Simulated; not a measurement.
# Sn2Ir (Fm-3m): a series of runs, part 2 of 2

Earlier steps stand in the parts before.

### 6 Single point, PBE

input.yaml

```yaml
crystal:
  lattice:
    - [0.0, 3.169, 3.169]
    - [3.169, 0.0, 3.169]
    - [3.169, 3.169, 0.0]
  atoms:
    - { symbol: Ir, position: [0.0, 0.0, 0.0] }
    - { symbol: Sn, position: [0.75, 0.75, 0.75] }
    - { symbol: Sn, position: [0.25, 0.25, 0.25] }
hamiltonian:
  xc: pbe
  pseudopotentials: { kind: paw }
kpoints:
  mp_grid: { grid: [7, 7, 7] }
scf:
  occupations: { method: gaussian, width: 0.028 }
output:
  forces: true
  stress: true
  eigenvalues: true
```

Potentials or basis: built-in PAW.

On the command line:

```console
> dft run input.yaml --threads 2 --pin off --max-ram 5632MiB --backend cpu --events-out ev --progress --plain --runs-dir out
```

Output:

```text
Warning: RAYON_NUM_THREADS=2 ignored (pool sized by the plan → 2); use --threads N
Engine: dft, x86_64-unknown-linux-gnu
Pseudopotentials: kind: paw
Pseudopotential: Ir, paw, valence charge 17, recommended cutoff 420 eV (normal), Ir.paw
Pseudopotential: Sn, paw, valence charge 14, recommended cutoff 420 eV (normal), Sn.paw
Functional definition: PBE
  parameter kappa = 0.804
  parameter beta = 0.06672455060314922
  exchange = pbe_x(kappa = kappa, mu = beta*pi^2/3)
  correlation = pbe_c(beta = beta)
Crystal: 3 atoms, lattice volume = 63.650 Å³
Basis set: ecut = 420 eV, 1243 PW (Γ), exchange–correlation on 60×60×60 points (8 copies of the dense FFT grid, shifted against one another)
Bands: 27, of which v1, the nominal top of the filled ones, is band 23 counted from 1 (22 counted from 0)
Symmetry: 48 space group operations
Space group: Fm-3m (ITA 225), of the structure as read, at distance tolerance 4.0e-5 Å
k-points: 20 of 343
Non-local potential: Ir, projectors of the file, l = 0: 3, l = 1: 2, l = 2: 2, l = 3: 1
Non-local potential: Sn, projectors of the file, l = 0: 2, l = 1: 2, l = 2: 2, l = 3: 2
PAW form: soft (Blöchl's): semilocal exchange-correlation on the pseudo side does not see the compensation charge
PAW one-centre angular grid: Ir, 590 points (default); XC on 64 Gauss nodes
PAW one-centre angular grid: Sn, 590 points (default); XC on 64 Gauss nodes
Initial density: superposition of atomic densities (neutral atoms: chi_scale 0, normalization atom), corrected by the library's trained network
Initial wavefunctions: pseudopotential atomic-orbital guess
Functional: x = pbe(κ = 0.804, μ = 0.2195149727645171), c = pbe(β = 0.06672455060314922)
SCF iter   1: F=—  HF=-23984.499861 eV  |F-HF|=—  |Δ(HF+E_count)|=         —  Δρ=2.35e-3  dr2=4.08e-3  ethr=1.77e-3  ⟨swp⟩=6.3  Hψ=2344  notcnv=0
preconditioner: auto → none  [insulator: Δε(μ)=0.154 eV  Ē_g=17.043 eV  σ=0.028 eV  W_gap=0.87  n_scr=14 (ndim 8)  ℏωp=28.3 eV  f_vac=0.036  D(μ)=0.73/eV (n_scr^D=0)  ε∞_Penn≈3.8]
SCF iter   2: F=—  HF=-23984.501147 eV  |F-HF|=—  |Δ(HF+E_count)|=   1.29e-3  Δρ=2.55e-3  dr2=7.29e-3  ethr=9.07e-6  ⟨swp⟩=2.1  Hψ=1206  notcnv=0  defer=13
SCF iter   3: F=—  HF=-23984.499879 eV  |F-HF|=—  |Δ(HF+E_count)|=   1.27e-3  Δρ=5.99e-4  dr2=8.25e-5  ethr=9.07e-6  ⟨swp⟩=2.0  Hψ=735  notcnv=0  defer=13
SCF iter   4: F=—  HF=-23984.500046 eV  |F-HF|=—  |Δ(HF+E_count)|=   1.68e-4  Δρ=7.50e-5  dr2=2.61e-6  ethr=1.83e-7  ⟨swp⟩=2.1  Hψ=749  notcnv=0  defer=13
SCF iter   5: F=—  HF=-23984.500048 eV  |F-HF|=—  |Δ(HF+E_count)|=   1.34e-6  Δρ=1.51e-5  dr2=1.14e-7  ethr=5.79e-9  ⟨swp⟩=2.0  Hψ=885  notcnv=0  defer=13
SCF iter   6: F=-23984.500048 eV  HF=-23984.500048 eV  |F-HF|=7.71e-10  |Δ(HF+E_count)|=   3.60e-7  Δρ=3.91e-6  dr2=7.20e-9  ethr=2.22e-10  ⟨swp⟩=7.0  Hψ=2310  notcnv=0
SCF 1 converged in 6 iterations: F = -23984.500048 eV  dr2 = 7.20e-9
SCF converged after 6 iterations
Free energy (F): -23984.500048 eV
Harris-Foulkes:  -23984.500048 eV  (|F-HF|=7.71e-10)
Internal energy: -23984.499763 eV  (E = F + TS)
E sigma→0 (E₀):  -23984.499905 eV
Entropy (-TS):   -0.000285 eV (-0.095 meV/atom)
Fermi energy:    14.798276 eV
--- Per-component energies (eV) ---
  E_band       = -301.672603
  E_kinetic    = 1002.807110
  E_local      = -3255.644484  (includes V_loc(G=0)·N_el)
  E_nonlocal   = 10.668341
  E_hartree    = 1693.972526
  E_xc         = -1033.311642
  E_vxc        = -493.220281  (∫ρ·V_xc dr)
  E_paw        = -17503.625440  (= ΣΔE_a)
  E_vpaw       = -954.232347  (= ΣTr[D̂ρ^β])
  E_aug_tail   = 0.000063  (compensation charges beyond the density's cutoff)
  E_ewald      = -4899.366238
  E_smearing   = -0.000285  (= −TS)
  E_closure    = 0.000000  (closes the sum)
  Σ components = -23984.500048   (vs F -23984.500048, Δ=0.00e0)
--- Forces (eV/Å), atoms counted from 1 ---
  atom   1  Ir    -0.00000000     0.00000000     0.00000000
  atom   2  Sn    -0.00000000     0.00000000     0.00000000
  atom   3  Sn    -0.00000000     0.00000000    -0.00000000
  max |Σ_I F_I| component: 7.40e-17 eV/Å
--- Stress (GPa, compression-positive) ---
        5.171427       0.000000       0.000000
        0.000000       5.171427       0.000000
        0.000000      -0.000000       5.171427
  P = ⅓ Tr σ = 5.1714 GPa (51.714 kbar)
--- Band table (eV; the first three rows and the last of 20) ---
  k-point 0: bands = ["-76.6929", "-33.6401", "-33.6401", "-33.6401", "-6.7399", "-6.7399", "-6.6215", "-6.6215", "-6.6215", "-6.4625", "-6.4625", "-6.4625", "-6.3283", "-6.3283", "3.2663", "10.4188", "10.4188", "10.4188", "12.6472", "12.6666", "12.6666", "18.4414", "18.4414", "18.4414", "18.7701", "18.7701", "18.7701"]
  k-point 1: bands = ["-76.6929", "-33.6403", "-33.6401", "-33.6401", "-6.7198", "-6.7198", "-6.6195", "-6.6134", "-6.6134", "-6.4699", "-6.4699", "-6.4672", "-6.3494", "-6.3494", "3.5188", "9.5768", "10.5452", "10.5452", "12.5787", "12.5787", "13.5873", "15.9494", "17.3285", "17.3285", "18.5721", "18.9954", "18.9954"]
  k-point 2: bands = ["-76.6929", "-33.6409", "-33.6401", "-33.6401", "-6.6636", "-6.6636", "-6.6062", "-6.5909", "-6.5909", "-6.4909", "-6.4909", "-6.4871", "-6.4079", "-6.4079", "4.2477", "8.2811", "10.8260", "10.8260", "12.4961", "12.4961", "13.3441", "15.3220", "15.9879", "15.9879", "17.8462", "19.0102", "19.0102"]
  k-point 19: bands = ["-76.6928", "-33.6411", "-33.6409", "-33.6403", "-6.6473", "-6.6362", "-6.6101", "-6.5791", "-6.5403", "-6.5337", "-6.5095", "-6.4862", "-6.4432", "-6.4216", "6.9390", "7.0298", "9.2751", "10.2394", "12.1006", "12.1096", "12.6296", "12.9841", "14.0064", "17.4849", "18.8584", "20.1822", "21.3747"]
```

Wall time 0.68 s (2 threads of Intel Xeon 6975P-C (Granite Rapids), shared host); peak memory 0.4 GiB.

What came out:

- Free energy: -23984.5000 eV
- Pressure: 5.2 GPa
- Band gap on the k mesh: none (metal or under the smearing width)

Levels at points of the mesh, in eV from the Fermi level:
```csv
k point,band 21,band 22,band 23,band 24,band 25,band 26
"(0.00, 0.00, 0.00)",-2.13,3.64,3.64,3.64,3.97,3.97
```

Spin-orbit coupling is left out, which matters for the levels of Ir.

### 7 The runs side by side

```csv
task,level,cell,smearing,gap on the mesh (eV),pressure (GPa),relaxed volume (Å³/atom)
relaxation of cell and atoms,revPBE+D4,relaxed,fermi-dirac 0.05 eV,none,0.0,21.25
relaxation of cell and atoms,BLYP+D3(BJ),relaxed,fermi-dirac 0.05 eV,none,0.0,21.81
relaxation of cell and atoms,BLYP+D4,relaxed,fermi-dirac 0.05 eV,none,0.0,22.02
single point,PBE,as given,gaussian 0.027 eV,none,5.2,-
single point,PBE,as given,gaussian 0.028 eV,none,5.2,-
```

Alike in all rows: potentials or basis built-in PAW; no spin polarisation; k mesh 7 × 7 × 7; cutoff (eV) 420.

Caveats: the plane-wave basis is chosen anew once the cell has moved, so the energies of steps on either side of that aren't comparable (some runs); pairwise dispersion overbinds metals, which lowers pressure and volume (some runs); the PAW data sets come from PBE, with cores solved anew for the run's functional, which leaves a small shift of forces and pressure (some runs).

Absolute energies hang on the potentials; compare differences alone.
